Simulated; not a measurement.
**MnCuO2 (Crednerite) under changes of volume**

One of the cells (11.378 Å³/atom); the others are scaled copies at fixed shape and fractional positions:

```xyz
4
Lattice="2.7650 -1.4420 0.0000 2.7650 1.4420 0.0000 -1.4867 0.0000 5.7075" Properties=species:S:1:pos:R:3 pbc="T T T"
Cu    2.0216    0.0000    2.8538
Mn    0.0000    0.0000    0.0000
O     1.9554    0.0000    4.8914
O     2.0879    0.0000    0.8162
```

```yaml
Program: an electronic-structure code
Functional: PBEsol
Potentials_or_basis: all-electron LAPW, scalar-relativistic
Cutoff: 512 eV (chosen from the basis error)
Basis_error_allowed: 0.001 eV/atom
k_mesh: 10 × 10 × 5
Occupations: fermi-dirac, width 0.05 eV
Spin: collinear spin, ferromagnetic start
Starting_moments: "[0.6, 4.0, 0.0, 0.0] μB"
```

```csv
volume (Å³/atom),energy over the lowest point (meV/atom),pressure (GPa),moment (μB per cell),largest force (eV/Å)
10.696,124.04,26.5,3.50,7.035
10.923,89.41,22.1,3.63,6.674
11.151,60.63,18.0,3.72,6.324
11.378,37.62,14.0,3.78,5.977
11.606,?,?,?,?
11.834,7.69,6.9,3.84,5.310
12.061,0.00,3.8,3.86,4.996
```

Question: What does the run at 11.606 Å³/atom give?

Answer: Energy over the lowest point 20.10 meV/atom; pressure 10.3 GPa; moment 3.81 μB per cell; largest force 5.637 eV/Å.

Worked out: A Birch-Murnaghan fit of order 3 (a polynomial in V^(-2/3)) to the other rows has its minimum at 12.34 Å³/atom, just outside them, with B0 = V·E''(V) = 161 GPa (rough, since the energies scatter) at fixed shape and positions, which overstates the stiffness. It gives 20.09 meV/atom at 11.606 Å³/atom, against the run's 20.10, and -dE/dV = 10.5 GPa, against 10.3. A parabola through the other rows of the moment, of slope 0.151 μB per Å³/atom there, gives 3.83 μB, against the run's 3.81.

Energies are extrapolated to zero smearing.

Caveats: the cell's inner coordinates are idealised or old, which leaves forces on the atoms; only a ferromagnetic start was run, and an antiferromagnetic order may lie lower in energy.

The runs don't all hold the same shells in valence.

Time and hardware: 7 timed runs behind this (PBEsol single point; inputs of 4 atoms) took 45 to 52 s of wall time each (median 47 s), on 4 threads of Intel Xeon 6975P-C (Granite Rapids). Launch command: `dft run input.yaml --threads 4 --pin off --max-ram 12288MiB --backend cpu --events-out ev --progress --plain --runs-dir out`. The hosts were shared, so the times are rough. The program was a development build.
